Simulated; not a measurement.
# SrLa₂S₄, one structure, two calculations

Cell: a Materials Project structure (computed, not necessarily an observed phase).

```cif
data_SrLa2S4
_symmetry_space_group_name_H-M 'I-42d'
_symmetry_Int_Tables_number 122
_cell_length_a 8.8231
_cell_length_b 8.8231
_cell_length_c 8.7856
_cell_angle_alpha 90.000
_cell_angle_beta 90.000
_cell_angle_gamma 90.000
loop_
_atom_site_label
_atom_site_type_symbol
_atom_site_symmetry_multiplicity
_atom_site_Wyckoff_symbol
_atom_site_fract_x
_atom_site_fract_y
_atom_site_fract_z
Sr Sr 4 b 0.0000 0.0000 0.5000
La La 8 d 0.7500 0.1294 0.8750
S S 16 e 0.1747 0.9256 0.1923
```

One atom of each set is listed; the run and its k-mesh use a cell of 14 atoms with edges of 7.63, 7.63, 7.63 Å.

First run. Computed with an electronic-structure code: DFT, PBE, plane waves and PAW, scalar-relativistic, 420 eV cutoff, Γ-centred 5×5×5 k-points, Fermi–Dirac smearing 0.02 eV.

```json
{"site": "Sr", "V_zz (10²¹ V/m²)": "2.50", "η": "0.00"}
{"site": "La", "V_zz (10²¹ V/m²)": "7.44", "η": "0.57"}
{"site": "S", "V_zz (10²¹ V/m²)": "-1.66", "η": "0.73"}
```

Second run. The same atoms and settings, except that the functional is r2SCAN and the cutoff is 500 eV.

Q: Given the first result, estimate the second.

A: 

```tsv
site	V_zz	η	change of V_zz
Sr	2.69	0.00	+0.19
La	7.57	0.55	+0.13
S	-1.56	0.79	+0.10
```

The largest change of V_zz is on Sr, from 2.50 to 2.69. In per cent, |V_zz| changes by +8 on Sr, +2 on La, -6 on S (all sites that start above 0.5).

Without spin–orbit coupling (the program notes it for La and Sr) the gradients can shift by some per cent, and by up to a factor of two, as the program warns.

Time and hardware: of two timed runs behind this (inputs of 14 atoms), the shorter took 99 s of wall time and the longer 3.7 min, on one thread of Arm Neoverse V1. Launch command: `dft run input.yaml --threads 1 --pin off --max-ram 2560MiB --backend cpu --events-out ev --progress --plain --runs-dir out`. The hosts were shared with other jobs. The program was a development build.
